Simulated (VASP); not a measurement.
# Ti3Pt (Pm-3n) in VASP: a series of runs, part 2 of 2

VASP 6.6.1. Earlier steps stand in the parts before.

## 4. Relaxation of cell and atoms, PBE+D3(BJ)

INCAR

```
SYSTEM = Ti3Pt
  ALGO = Normal
  EDIFF = 1E-6
  EDIFFG = -0.01
  ENCUT = 600
  GGA = PE
  IBRION = 2
  ISIF = 3
  ISMEAR = 1
  IVDW = 12
  KPAR = 2
  LASPH = .True.
  LCHARG = .False.
  LREAL = .False.
  LWAVE = .False.
  NELM = 80
  NSW = 90
  PREC = Accurate
  SIGMA = 0.1
```

KPOINTS

```
k-points
0
Gamma
  8 8 8
  0 0 0
```

POSCAR

```
Ti3Pt
1.0
    5.0300000000      0.0000000000      0.0000000000
    0.0000000000      5.0300000000      0.0000000000
    0.0000000000      0.0000000000      5.0300000000
Ti Pt
6 2
Direct
    0.2500000000      0.0000000000      0.5000000000
    0.5000000000      0.7500000000      0.0000000000
    0.7500000000      0.0000000000      0.5000000000
    0.5000000000      0.2500000000      0.0000000000
    0.0000000000      0.5000000000      0.7500000000
    0.0000000000      0.5000000000      0.2500000000
    0.0000000000      0.0000000000      0.0000000000
    0.5000000000      0.5000000000      0.5000000000
```

Potentials or basis: VASP PAW PBE potentials, release 64 (Ti_sv, Pt).

Started as:

```
> cat potpaw_PBE.64/Ti_sv/POTCAR potpaw_PBE.64/Pt/POTCAR > POTCAR
> mpirun -np 2 vasp_std > vasp.out
```

OUTCAR:

```text
SYSTEM = Ti3Pt
   EDIFF = 1E-6
   EDIFFG = -0.01
   ENCUT = 600
   GGA = PE
   IBRION = 2
   ISIF = 3
   ISMEAR = 1
   IVDW = 12
   LASPH = .True.
   LREAL = .False.
   NELM = 80
   NSW = 90
   PREC = Accurate
 IVDW          = 12

 ion  position               nearest neighbor table
   1  0.250  0.000  0.500-   3 2.52   3 2.52   8 2.81   7 2.81   8 2.81   7 2.81
   2  0.500  0.750  0.000-   4 2.52   4 2.52   8 2.81   8 2.81   7 2.81   7 2.81
   3  0.750  0.000  0.500-   1 2.52   1 2.52   8 2.81   7 2.81   8 2.81   7 2.81
   4  0.500  0.250  0.000-   2 2.52   2 2.52   8 2.81   8 2.81   7 2.81   7 2.81
   5  0.000  0.500  0.750-   6 2.52   6 2.52   8 2.81   7 2.81   7 2.81   8 2.81
   6  0.000  0.500  0.250-   5 2.52   5 2.52   8 2.81   7 2.81   7 2.81   8 2.81
   7  0.000  0.000  0.000-   1 2.81   2 2.81   3 2.81   4 2.81   5 2.81   6 2.81   1 2.81   3 2.81
                             5 2.81   6 2.81   2 2.81   4 2.81
   8  0.500  0.500  0.500-   1 2.81   2 2.81   3 2.81   4 2.81   5 2.81   6 2.81   2 2.81   4 2.81
                             1 2.81   3 2.81   5 2.81   6 2.81

  LATTYP: Found a simple cubic cell.
 ALAT       =     5.0300000000

  Lattice vectors:

 A1 = (   5.0300000000,   0.0000000000,   0.0000000000)
 A2 = (   0.0000000000,   5.0300000000,   0.0000000000)
 A3 = (   0.0000000000,   0.0000000000,   5.0300000000)

Analysis of symmetry for initial positions (statically):
=====================================================================
 Subroutine PRICEL returns:
 Original cell was already a primitive cell.

 Routine SETGRP: Setting up the symmetry group for a
 simple cubic supercell.

 Subroutine GETGRP returns: Found 48 space group operations
 (whereof 24 operations were pure point group operations)
 out of a pool of 48 trial point group operations.

The static configuration has the point symmetry T_h .
 The point group associated with its full space group is O_h .

Analysis of symmetry for dynamics (positions and initial velocities):
=====================================================================
 Subroutine PRICEL returns:
 Original cell was already a primitive cell.

 Routine SETGRP: Setting up the symmetry group for a
 simple cubic supercell.

 Subroutine GETGRP returns: Found 48 space group operations
[... 133 lines left out ...]
   IALGO  =     38    algorithm
   IMIX   =      4    mixing-type and parameters
     AMIX     =   0.40;   BMIX     =  1.00
     AMIX_MAG =   1.60;   BMIX_MAG =  1.00
  volume/ion in A,a.u.               =      15.91       107.35
  Fermi-wavevector in a.u.,A,eV,Ry     =   1.469274  2.776525 29.371795  2.158766
  Thomas-Fermi vector in A             =   2.584671
   LORBIT       =      0    0 simple, 1 ext, 2 COOP (PROOUT), +10 PAW based schemes
   GGA     = PE    functional components
   LHFCALC =     F    Hartree Fock is set to
   AEXX    =    0.0000 exact exchange contribution
   IVDW    =    12    specifies the selected vdW correction
   LEPSILON=     F    determine dielectric tensor
   LRPA    =     F    only Hartree local field effects (RPA)
 conjugate gradient relaxation of ions
 non-spin polarized calculation
 Methfessel and Paxton  Order N= 1 SIGMA  =   0.10
  energy-cutoff  :      600.00
  volume of cell :      127.26
 maximum number of plane-waves:      4272
   NGX = 21   NGY = 21   NGZ = 21

--------------------------------------- Ionic step        1  -------------------------------------------

 number of electron      92.0000004 magnetization

 Free energy of the ion-electron system (eV)
  ---------------------------------------------------
  ext. energy  EPLUGINS =         0.00000000
  ---------------------------------------------------
  free energy    TOTEN  =       -64.38969221 eV

  energy without entropy =      -64.39351864  energy(sigma->0) =      -64.39096768

------------------------ aborting loop because EDIFF is reached ----------------------------------------

 Edisp (eV)   -5.40165

 E8    (eV) :    -2.5446
[... 37 lines left out ...]
--------------------------------------- Ionic step        2  -------------------------------------------

 number of electron      92.0000010 magnetization

 E-fermi :  10.5283     XC(G=0): -12.6894

 val. band max:       10.5222532254   @ k =   0.5000   0.3750   0.2500
 cond. band min:      10.5295870256   @ k =   0.5000   0.5000   0.3750
 fundamental gap:      0.0073338002
 Fermi energy:        10.5283498018

 k-point     1 :       0.0000    0.0000    0.0000
  band No.  band energies     occupation
      1     -45.8501      2.00000
      2     -45.7601      2.00000
      3     -45.7601      2.00000
      4     -45.5260      2.00000
      5     -45.5260      2.00000
      6     -45.5260      2.00000
[... 1428 lines left out ...]
--------------------------------------- Ionic step        3  -------------------------------------------

 number of electron      91.9999953 magnetization

 Free energy of the ion-electron system (eV)
  ---------------------------------------------------
  ext. energy  EPLUGINS =         0.00000000
  ---------------------------------------------------
  free energy    TOTEN  =       -64.26774013 eV

  energy without entropy =      -64.27158710  energy(sigma->0) =      -64.26902245

 E-fermi :   9.8638     XC(G=0): -12.4215

 val. band max:        9.8633762277   @ k =   0.1250   0.1250   0.1250
 cond. band min:       9.8655487689   @ k =   0.5000   0.5000   0.5000
 fundamental gap:      0.0021725412
 Fermi energy:         9.8638005709

 k-point     1 :       0.0000    0.0000    0.0000
  band No.  band energies     occupation
      1     -46.6091      2.00000
      2     -46.5367      2.00000
      3     -46.5367      2.00000
      4     -46.3391      2.00000
      5     -46.3391      2.00000
      6     -46.3391      2.00000
[... 1422 lines left out ...]
  FREE ENERGIE OF THE ION-ELECTRON SYSTEM (eV)
  ---------------------------------------------------
  free  energy   TOTEN  =       -69.8818284101 eV

  energy  without entropy=      -69.8856753792  energy(sigma->0) =      -69.88311073

 reached required accuracy - stopping structural energy minimisation
```

OSZICAR:

```text
N       E                     dE             d eps       ncg     rms          rms(c)
DAV:   1     0.137056086608E+04    0.13706E+04   -0.48925E+04  3874   0.226E+03
DAV:   2     0.128119334101E+03   -0.12424E+04   -0.12164E+04  3850   0.671E+02
DAV:   3    -0.481616750474E+02   -0.17628E+03   -0.17047E+03  5928   0.209E+02
[... 35 lines left out ...]
DAV:   7    -0.642667416742E+02   -0.17228E-01   -0.25193E-02  5376   0.635E-01    0.155E-01
DAV:   8    -0.642674896853E+02   -0.74801E-03   -0.99937E-03  5683   0.287E-01    0.565E-02
DAV:   9    -0.642677303899E+02   -0.24070E-03   -0.89260E-04  5003   0.124E-01    0.224E-02
DAV:  10    -0.642677400702E+02   -0.96803E-05   -0.14924E-04  5071   0.422E-02    0.909E-03
DAV:  11    -0.642677401266E+02   -0.56378E-07   -0.53081E-06  3891   0.130E-02
   3 F= -.69881828E+02 E0= -.69883111E+02  d E =-.904867E-01
```

CONTCAR:

```text
Ti3Pt
   1.00000000000000
     4.9683322977543050   -0.0000000000000000   -0.0000000000000000
    -0.0000000000000000    4.9683322977543050   -0.0000000000000000
    -0.0000000000000000   -0.0000000000000000    4.9683322977543050
  Ti              Pt
     6     2
Direct
     0.2500000000000000    0.0000000000000000    0.5000000000000000
     0.5000000000000000    0.7500000000000000    0.0000000000000000
     0.7500000000000000    0.0000000000000000    0.5000000000000000
     0.5000000000000000    0.2500000000000000    0.0000000000000000
     0.0000000000000000    0.5000000000000000    0.7500000000000000
     0.0000000000000000    0.5000000000000000    0.2500000000000000
     0.0000000000000000    0.0000000000000000    0.0000000000000000
     0.5000000000000000    0.5000000000000000    0.5000000000000000

  0.00000000E+00  0.00000000E+00  0.00000000E+00
  0.00000000E+00  0.00000000E+00  0.00000000E+00
  0.00000000E+00  0.00000000E+00  0.00000000E+00
  0.00000000E+00  0.00000000E+00  0.00000000E+00
  0.00000000E+00  0.00000000E+00  0.00000000E+00
  0.00000000E+00  0.00000000E+00  0.00000000E+00
  0.00000000E+00  0.00000000E+00  0.00000000E+00
  0.00000000E+00  0.00000000E+00  0.00000000E+00
```

Run time: 13 min. Hardware: 2 MPI ranks of Intel Xeon Platinum 8175M at 2.50GHz (Skylake/Cascade Lake), shared host; peak memory 0.41 GiB.

Results:

```yaml
Free_energy: -69.8818 eV
Relaxed_volume: 15.33 Å³/atom
Relaxed_cell: a = 4.968 Å, b = 4.968 Å, c = 4.968 Å, α = 90.00°, β = 90.00°, γ = 90.00°
Space_group_after_relaxing_to_0.05_Å: Pm-3n (No. 223)
Energy_gained_by_relaxing: 11.3 meV/atom
Ionic_steps: 3
Pressure_after_relaxing: 0.0 GPa
Band_gap_on_the_k_mesh: none (metal or under the smearing width)
Dispersion_energy_per_atom: -0.702 eV
```

Step by step:
| step | energy change (eV) | largest force (eV/Å) | pressure (GPa) | volume (Å³) |
| --- | --- | --- | --- | --- |
| 1 | 0.0000 | 0.0000 | -6.00 | 127.26 |
| 2 | 0.0821 | 0.0000 | 9.66 | 116.60 |
| 3 | -0.0905 | 0.0000 | -0.02 | 122.64 |

Final structure:
```yaml
crystal:
  lattice:
    - [4.96833, 0.00000, 0.00000]
    - [0.00000, 4.96833, 0.00000]
    - [0.00000, 0.00000, 4.96833]
  atoms:
    - { symbol: Ti, position: [0.25000, 0.00000, 0.50000] }
    - { symbol: Ti, position: [0.50000, 0.75000, 0.00000] }
    - { symbol: Ti, position: [0.75000, 0.00000, 0.50000] }
    - { symbol: Ti, position: [0.50000, 0.25000, 0.00000] }
    - { symbol: Ti, position: [0.00000, 0.50000, 0.75000] }
    - { symbol: Ti, position: [0.00000, 0.50000, 0.25000] }
    - { symbol: Pt, position: [0.00000, 0.00000, 0.00000] }
    - { symbol: Pt, position: [0.50000, 0.50000, 0.50000] }
```

Levels at points of the mesh, in eV from the Fermi level:
| k point | band 44 | band 45 | band 46 | band 47 | band 48 | band 49 |
| --- | --- | --- | --- | --- | --- | --- |
| (0.00, 0.00, 0.00) | -0.81 | -0.81 | -0.81 | -0.38 | -0.38 | -0.38 |
| (0.50, 0.00, 0.00) | -0.59 | 0.16 | 0.16 | 0.27 | 0.27 | 0.85 |
| (0.50, 0.50, 0.00) | -0.35 | -0.19 | 0.14 | 0.14 | 1.01 | 1.01 |
| (0.50, 0.50, 0.50) | 0.00 | 0.00 | 0.00 | 0.00 | 0.00 | 1.69 |

Caveat: pairwise dispersion overbinds metals, which lowers pressure and volume. Spin-orbit coupling is left out, which matters for the levels of Pt.
